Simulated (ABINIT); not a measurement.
# YN (F-43m) in ABINIT: reference runs

How does YN come out in PBE? The cell is run as given and disturbed.

All numbers are computed with ABINIT 10.8.3 (patched build); they aren't measurements. Logs are shortened: lines on timing, memory, paths and dates and some standing lists are left out, and cuts for length are marked. The log counts tension as positive stress, the text compression.

## Step 1: The crystal as given

It takes space group F-43m (No. 216, cubic). The conventional cell has a = 5.296 Å, b = 5.296 Å, c = 5.296 Å, α = 90.00°, β = 90.00°, γ = 90.00°. Y (site symmetry -43m) is surrounded by 4 N at 2.29 Å. Around N (site symmetry -43m) lie 4 Y at 2.29 Å.

The cell comes from a database or a generator and needn't be the stable form of this composition.

## Step 2: Single point, PBE

Input file run.abi:

```
# Pseudopotentials
pp_dirpath "./"
pseudos "Y.GGA_PBE-JTH.xml, N.GGA_PBE-JTH.xml"

# Structure
acell 3.7448276137 3.7448276137 3.7448276137 Angstrom
rprim
     0.0000000000     0.7071067812     0.7071067812
     0.7071067812     0.0000000000     0.7071067812
     0.7071067812     0.7071067812     0.0000000000
ntypat 2
znucl 39 7
natom 2
typat 1 2
xred
     0.0000000000     0.0000000000     0.0000000000
     0.2500000000     0.2500000000     0.2500000000

# Plane-wave basis
ecut 26.0
pawecutdg 48.0
pawxcdev 0

# k points
kptopt 1
ngkpt 9 9 9
nshiftk 1
shiftk 0.0 0.0 0.0

# Exchange and correlation
ixc 11

# Bands and occupations
nband 12
occopt 3
tsmear 0.00183747

# SCF cycle
nstep 100
tolvrs 1.0e-9

# Output
iomode 3
prtwf 0
prtden 0
prteig 0
prtebands 0
enunit 1
```

Potentials or basis: JTH PAW PBE v2.0.

The run is started by

```bash
$ abinit run.abi > log 2>&1
```

run.abo:

```text
.Version 10.8.3 of ABINIT
 Symmetries : space group F-4 3 m (#216); Bravais cF (face-center cubic)
================================================================================
 Values of the parameters that define the memory need of the present run
     intxc =       0    ionmov =       0      iscf =      17    lmnmax =      18
     lnmax =       6     mgfft =      36  mpssoang =       3    mqgrid =    3001
     natom =       2  nloc_mem =       2    nspden =       1   nspinor =       1
    nsppol =       1      nsym =      24    n1xccc =       1    ntypat =       2
    occopt =       3   xclevel =       2
       mpw =        1604          nfft =       46656          nkpt =          35
 PAW method is used; the additional fine FFT grid is defined by:
   mgfftf=        48    nfftf =    110592
================================================================================
================================================================================

--------------------------------------------------------------------------------
------------- Echo of variables that govern the present computation ------------
--------------------------------------------------------------------------------
 -outvars: echo values of preprocessed input variables --------
            acell      7.0766985786E+00  7.0766985786E+00  7.0766985786E+00 Bohr
              amu      8.89058500E+01  1.40067400E+01
             ecut      2.60000000E+01 Hartree
           enunit           1
              ixc          11
         kptrlatt        9    0    0      0    9    0      0    0    9
          kptrlen      6.36902872E+01
            natom           2
            nband          12
            ngfft          36      36      36
          ngfftdg          48      48      48
             nkpt          35
            nstep         100
             nsym          24
           ntypat           2
           occopt           3
        pawecutdg      4.80000000E+01 Hartree
         pawxcdev           0
           prtden           0
        prtebands           0
           prteig           0
            prtwf           0
            rprim      0.0000000000E+00  7.0710678120E-01  7.0710678120E-01
                       7.0710678120E-01  0.0000000000E+00  7.0710678120E-01
                       7.0710678120E-01  7.0710678120E-01  0.0000000000E+00
          spgroup         216
           tolvrs      1.00000000E-09
           tsmear      1.83747000E-03 Hartree
            typat      1  2
           useylm           1
           xangst      0.0000000000E+00  0.0000000000E+00  0.0000000000E+00
                       1.3239965000E+00  1.3239965000E+00  1.3239965000E+00
            xcart      0.0000000000E+00  0.0000000000E+00  0.0000000000E+00
                       2.5019907767E+00  2.5019907767E+00  2.5019907767E+00
             xred      0.0000000000E+00  0.0000000000E+00  0.0000000000E+00
                       2.5000000000E-01  2.5000000000E-01  2.5000000000E-01
            znucl       39.00000    7.00000

================================================================================

 chkinp: Checking input parameters for consistency.

================================================================================
== DATASET  1 ==================================================================

--- !DatasetInfo
iteration_state: {dtset: 1, }
dimensions: {natom: 2, nkpt: 35, mband: 12, nsppol: 1, nspinor: 1, nspden: 1, mpw: 1604, }
cutoff_energies: {ecut:  26.0, pawecutdg:  48.0, }
electrons: {nelect:   1.60000000E+01, charge:   0.00000000E+00, occopt:   3.00000000E+00, tsmear:   1.83747000E-03, }
meta: {optdriver: 0, ionmov: 0, optcell: 0, iscf: 17, paral_kgb: 0, }
...

 Exchange-correlation functional for the present dataset will be:
  GGA: Perdew-Burke-Ernzerhof functional - ixc=11
  J.P.Perdew, K.Burke, M.Ernzerhof, PRL 77, 3865 (1996)

 Real(R)+Recip(G) space primitive vectors, cartesian coordinates (Bohr,Bohr^-1):
 R(1)=  0.0000000  5.0039816  5.0039816  G(1)= -0.0999204  0.0999204  0.0999204
 R(2)=  5.0039816  0.0000000  5.0039816  G(2)=  0.0999204 -0.0999204  0.0999204
 R(3)=  5.0039816  5.0039816  0.0000000  G(3)=  0.0999204  0.0999204 -0.0999204
 Unit cell volume ucvol=  2.5059771E+02 bohr^3
 Angles (23,13,12)=  6.00000000E+01  6.00000000E+01  6.00000000E+01 degrees

 Coarse grid specifications (used for wave-functions):

 getcut: wavevector=  0.0000  0.0000  0.0000  ngfft=  36  36  36
         ecut(hartree)=     26.000   => boxcut(ratio)=   2.21626

 getcut : COMMENT -
  Note that boxcut > 2.2 ; recall that boxcut=Gcut(box)/Gcut(sphere) = 2
  is sufficient for exact treatment of convolution.
  Such a large boxcut is a waste : you could raise ecut
  e.g. ecut=   31.926651 Hartrees makes boxcut=2

 Fine grid specifications (used for densities):

 getcut: wavevector=  0.0000  0.0000  0.0000  ngfft=  48  48  48
         ecut(hartree)=     48.000   => boxcut(ratio)=   2.17483

--- Pseudopotential description ------------------------------------------------
- pspini: atom type   1  psp file is ./Y.GGA_PBE-JTH.xml
 Pseudopotential format is: paw10
 basis_size (lnmax)=  6 (lmn_size= 18), orbitals=   0   0   1   1   2   2
 Spheres core radius: rc_sph= 2.22006614
 Shapefunction is BESSEL type: shapef(r,l)=aa(1,l)*jl(q(1,l)*r)+aa(2,l)*jl(q(2,l)*r)
 Radius for shape functions =  1.86063522
 Compensation charge density is not taken into account in XC energy/potential

- pspini: atom type   2  psp file is ./N.GGA_PBE-JTH.xml
 Pseudopotential format is: paw10
 basis_size (lnmax)=  4 (lmn_size=  8), orbitals=   0   0   1   1
 Spheres core radius: rc_sph= 1.20497474
 Shapefunction is SIN type: shapef(r)=[sin(pi*r/rshp)/(pi*r/rshp)]**2
 Radius for shape functions =  1.00243812
 Compensation charge density is not taken into account in XC energy/potential

   2.90823293E+02                                ecore*ucvol(ha*bohr**3)
--------------------------------------------------------------------------------

================================================================================

--- !BeginCycle
iteration_state: {dtset: 1, }
solver: {iscf: 17, nstep: 100, nline: 4, wfoptalg: 10, }
tolerances: {tolvrs: 1.00E-09, }
...

     iter   Etot(hartree)      deltaE(h)  residm     nres2
 ETOT  1  -48.932644391534    -4.893E+01 8.959E-02 6.232E+01
 ETOT  2  -48.905122027914     2.752E-02 1.950E-02 5.340E+01
 ETOT  3  -48.849464555218     5.566E-02 2.341E-03 2.570E+00
 ETOT  4  -48.850413399162    -9.488E-04 3.844E-03 5.299E-01
 ETOT  5  -48.849353467261     1.060E-03 3.333E-04 2.636E-02
 ETOT  6  -48.849383445308    -2.998E-05 9.465E-04 9.451E-04
 ETOT  7  -48.849383646239    -2.009E-07 3.707E-04 4.356E-04
 ETOT  8  -48.849384218183    -5.719E-07 6.561E-04 1.959E-04
 ETOT  9  -48.849384061502     1.567E-07 3.291E-04 2.264E-05
 ETOT 10  -48.849384050462     1.104E-08 4.958E-04 6.273E-06
 ETOT 11  -48.849384043796     6.666E-09 2.109E-04 3.186E-07
 ETOT 12  -48.849384043743     5.291E-11 2.752E-04 9.274E-09
 ETOT 13  -48.849384043744    -6.892E-13 1.077E-04 9.401E-10

 At SCF step   13       nres2   =  9.40E-10 < tolvrs=  1.00E-09 =>converged.

 Cartesian components of stress tensor (hartree/bohr^3)
  sigma(1 1)=  3.77038662E-05  sigma(3 2)=  0.00000000E+00
  sigma(2 2)=  3.77038662E-05  sigma(3 1)=  0.00000000E+00
  sigma(3 3)=  3.77038662E-05  sigma(2 1)=  0.00000000E+00

--- !ResultsGS
iteration_state: {dtset: 1, }
comment   : Summary of ground state results
lattice_vectors:
- [  0.0000000,   5.0039816,   5.0039816, ]
- [  5.0039816,   0.0000000,   5.0039816, ]
- [  5.0039816,   5.0039816,   0.0000000, ]
lattice_lengths: [   7.07670,    7.07670,    7.07670, ]
lattice_angles: [ 60.000,  60.000,  60.000, ] # degrees, (23, 13, 12)
lattice_volume:   2.5059771E+02
convergence: {deltae: -6.892E-13, res2:  9.401E-10, residm:  1.077E-04, diffor: null, }
etotal    :  -4.88493840E+01
entropy   :   0.00000000E+00
fermie    :   2.70290296E-01
cartesian_stress_tensor: # hartree/bohr^3
- [  3.77038662E-05,   0.00000000E+00,   0.00000000E+00, ]
- [  0.00000000E+00,   3.77038662E-05,   0.00000000E+00, ]
- [  0.00000000E+00,   0.00000000E+00,   3.77038662E-05, ]
pressure_GPa:  -1.1093E+00
xred      :
- [  0.0000E+00,   0.0000E+00,   0.0000E+00,  Y]
- [  2.5000E-01,   2.5000E-01,   2.5000E-01,  N]
cartesian_forces: # hartree/bohr
- [  3.02681559E-29,  -1.17709495E-29,  -2.35418990E-29, ]
- [ -3.02681559E-29,   1.17709495E-29,   2.35418990E-29, ]
force_length_stats: {min:   4.01115635E-29, max:   4.01115635E-29, mean:   4.01115635E-29, }
...

 Integrated electronic density in atomic spheres:
 ------------------------------------------------
 Atom  Sphere_radius  Integrated_density
    1        2.22007          8.12437899
    2        1.20497          2.48753280

================================================================================

 ----iterations are completed or convergence reached----

 Mean square residual over all n,k,spin=   32.639E-08; max=  10.773E-05
 reduced coordinates (array xred) for    2 atoms
       0.000000000000      0.000000000000      0.000000000000
       0.250000000000      0.250000000000      0.250000000000
 rms dE/dt=  1.6287E-28; max dE/dt=  2.0195E-28; dE/dt below (all hartree)
    1       0.000000000000     -0.000000000000      0.000000000000
    2      -0.000000000000      0.000000000000      0.000000000000

 cartesian coordinates (angstrom) at end:
    1      0.00000000000000     0.00000000000000     0.00000000000000
    2      1.32399650003614     1.32399650003614     1.32399650003614

 cartesian forces (hartree/bohr) at end:
    1      0.00000000000000    -0.00000000000000    -0.00000000000000
    2     -0.00000000000000     0.00000000000000     0.00000000000000
 frms,max,avg= 2.3158422E-29 3.0268156E-29   0.000E+00  0.000E+00  0.000E+00 h/b

 cartesian forces (eV/Angstrom) at end:
    1      0.00000000000000    -0.00000000000000    -0.00000000000000
    2     -0.00000000000000     0.00000000000000     0.00000000000000
 frms,max,avg= 1.1908539E-27 1.5564512E-27   0.000E+00  0.000E+00  0.000E+00 e/A
 length scales=  7.076698578630  7.076698578630  7.076698578630 bohr
              =  3.744827613700  3.744827613700  3.744827613700 angstroms
 Fermi (or HOMO) energy (eV) =   7.35497   Average Vxc (eV)=  -9.95197
 Eigenvalues (   eV  ) for nkpt=  35  k points:
 kpt#   1, nband= 12, wtk=  0.00137, kpt=  0.0000  0.0000  0.0000 (reduced coord)
 -34.06893  -13.95056  -13.95056  -13.95056   -5.53842    4.76681    4.76681    4.76681
   8.30659   11.68193   11.68193   14.75586
 prteigrs : prtvol=0 or 1, do not print more k-points.

--- !EnergyTerms
iteration_state     : {dtset: 1, }
comment             : Components of total free energy in Hartree
kinetic             :  1.67449515081272E+01
hartree             :  9.73112431521499E+00
xc                  : -1.07250155124244E+01
Ewald energy        : -3.78500006160208E+01
psp_core            :  1.16051856313470E+00
local_psp           : -3.91769296314340E+01
PAW spherical_terms :  1.12659610034815E+01
internal            : -4.88493903699210E+01
'-kT*entropy'       : -2.04012374627447E-12
total_energy        : -4.88493903699230E+01
total_energy_eV     : -1.32925962923668E+03
...

--- !EnergyTermsDC
iteration_state     : {dtset: 1, }
comment             : '"Double-counting" decomposition of free energy'
band_energy         : -4.85652504942201E+00
Ewald energy        : -3.78500006160208E+01
psp_core            :  1.16051856313470E+00
xc_dc               : -9.69559403221359E+00
PAW spherical_terms :  2.39221709077988E+00
internal            : -4.88493840437419E+01
'-kT*entropy'       : -2.04012374627447E-12
total_energy_dc     : -4.88493840437439E+01
total_energy_dc_eV  : -1.32925945709258E+03
...

--- !EnergyTermsWithPAWCore
iteration_state     : {dtset: 1, }
comment             : 'Components of total free energy, including PAW core contributions'
Total energy        : -3.44022913832632E+03
Total energy DC     : -3.44022913200015E+03
Total energy (eV)   : -9.36134038576760E+04
Total energy DC (eV): -9.36134036855319E+04
...

 Cartesian components of stress tensor (hartree/bohr^3)
  sigma(1 1)=  3.77038662E-05  sigma(3 2)=  0.00000000E+00
  sigma(2 2)=  3.77038662E-05  sigma(3 1)=  0.00000000E+00
  sigma(3 3)=  3.77038662E-05  sigma(2 1)=  0.00000000E+00

-Cartesian components of stress tensor (GPa)         [Pressure= -1.1093E+00 GPa]
- sigma(1 1)=  1.10928604E+00  sigma(3 2)=  0.00000000E+00
- sigma(2 2)=  1.10928604E+00  sigma(3 1)=  0.00000000E+00
- sigma(3 3)=  1.10928604E+00  sigma(2 1)=  0.00000000E+00

== END DATASET(S) ==============================================================
================================================================================

 -outvars: echo values of variables after computation  --------
            acell      7.0766985786E+00  7.0766985786E+00  7.0766985786E+00 Bohr
           etotal     -4.8849384044E+01
            fcart      3.0268155904E-29 -1.1770949518E-29 -2.3541899037E-29
                      -3.0268155904E-29  1.1770949518E-29  2.3541899037E-29
            rprim      0.0000000000E+00  7.0710678120E-01  7.0710678120E-01
                       7.0710678120E-01  0.0000000000E+00  7.0710678120E-01
                       7.0710678120E-01  7.0710678120E-01  0.0000000000E+00
           strten      3.7703866172E-05  3.7703866172E-05  3.7703866172E-05
                       0.0000000000E+00  0.0000000000E+00  0.0000000000E+00
           xangst      0.0000000000E+00  0.0000000000E+00  0.0000000000E+00
                       1.3239965000E+00  1.3239965000E+00  1.3239965000E+00
             xred      0.0000000000E+00  0.0000000000E+00  0.0000000000E+00
                       2.5000000000E-01  2.5000000000E-01  2.5000000000E-01
 Calculation completed.
```

Run time: 27 s. Hardware: 1 thread of Arm Neoverse V2, shared host; peak memory 0.13 GiB.

What came out:

- Free energy: -1329.2595 eV
- Pressure: -1.1 GPa
- Band gap on the k mesh: 2.10 eV, indirect (least direct gap 2.32 eV)
- Valence electrons inside the program's atomic spheres: Y 8.12; N 2.49

Levels at points of the mesh, in eV from the valence-band top:
```
           k point  band 6  band 7  band 8  band 9  band 10  band 11
(0.00, 0.00, 0.00)   -1.44   -1.44   -1.44    2.10     5.47     5.47
```

Caveat: an odd mesh through Γ misses points on the zone boundary, where band edges often lie. As with any semilocal functional, this PBE gap is likely too small.

## Step 3: Single point, PBE (atoms moved at random, drawn with an rms of 0.05 Å)

Changes to run.abi since step 2:

```diff
@@ -15,4 +15,7 @@
 xred
-     0.0000000000     0.0000000000     0.0000000000
-     0.2500000000     0.2500000000     0.2500000000
+     0.0064190000     0.0050590000    -0.0087160000
+     0.2498020000     0.2579250000     0.2460230000
+chkprim 0
+chksymtnons 0
+tolsym 1.0e-6
 
@@ -35,3 +38,3 @@
 occopt 3
-tsmear 0.00183747
+tsmear 0.05 eV
 
@@ -47,2 +50 @@
 prtebands 0
-enunit 1
```

Potentials or basis: JTH PAW PBE v2.0.

The run is started by

```bash
$ abinit run.abi > log 2>&1
```

run.abo:

```text
.Version 10.8.3 of ABINIT
 Symmetries : space group P1 (#  1); Bravais aP (primitive triclinic)
================================================================================
 Values of the parameters that define the memory need of the present run
     intxc =       0    ionmov =       0      iscf =      17    lmnmax =      18
     lnmax =       6     mgfft =      36  mpssoang =       3    mqgrid =    3001
     natom =       2  nloc_mem =       2    nspden =       1   nspinor =       1
    nsppol =       1      nsym =       1    n1xccc =       1    ntypat =       2
    occopt =       3   xclevel =       2
       mpw =        1604          nfft =       46656          nkpt =         365
 PAW method is used; the additional fine FFT grid is defined by:
   mgfftf=        48    nfftf =    110592
================================================================================
================================================================================

--------------------------------------------------------------------------------
[... 256 lines left out ...]
- sigma(2 2)=  1.07501302E+00  sigma(3 1)= -1.09842906E-01
- sigma(3 3)=  1.07599538E+00  sigma(2 1)= -2.42877749E-01

== END DATASET(S) ==============================================================
================================================================================

 -outvars: echo values of variables after computation  --------
            acell      7.0766985786E+00  7.0766985786E+00  7.0766985786E+00 Bohr
           etotal     -4.8849311669E+01
            fcart      3.0013642053E-03 -6.4853630112E-04 -1.4763679820E-03
                      -3.0013642053E-03  6.4853630112E-04  1.4763679820E-03
            rprim      0.0000000000E+00  7.0710678120E-01  7.0710678120E-01
                       7.0710678120E-01  0.0000000000E+00  7.0710678120E-01
                       7.0710678120E-01  7.0710678120E-01  0.0000000000E+00
           strten      3.7201185138E-05  3.6538949845E-05  3.6572339576E-05
                       1.6763054639E-05 -3.7334844729E-06 -8.2552469121E-06
           xangst     -9.6837104013E-03 -6.0824399212E-03  3.0393663655E-02
                       1.3344507764E+00  1.3129411293E+00  1.3444575419E+00
             xred      6.4190000000E-03  5.0590000000E-03 -8.7160000000E-03
                       2.4980200000E-01  2.5792500000E-01  2.4602300000E-01
 Calculation completed.
```

Run time: 4.2 min. Hardware: 1 thread of Arm Neoverse V2, shared host; peak memory 0.37 GiB.

What came out:

- Free energy: -1329.2575 eV
- Pressure: -1.1 GPa
- Largest force: 0.175 eV/Å
- Band gap on the k mesh: 2.10 eV, indirect (least direct gap 2.31 eV)
- Valence electrons inside the program's atomic spheres: Y 8.13; N 2.53

Forces on the atoms (eV/Å):
```
Y    0.154 -0.033 -0.076
N   -0.154  0.033  0.076
```

Stress tensor (GPa, compression positive):
```
-1.09  0.24  0.11
 0.24 -1.08 -0.49
 0.11 -0.49 -1.08
```

Caveat: an odd mesh through Γ misses points on the zone boundary, where band edges often lie.
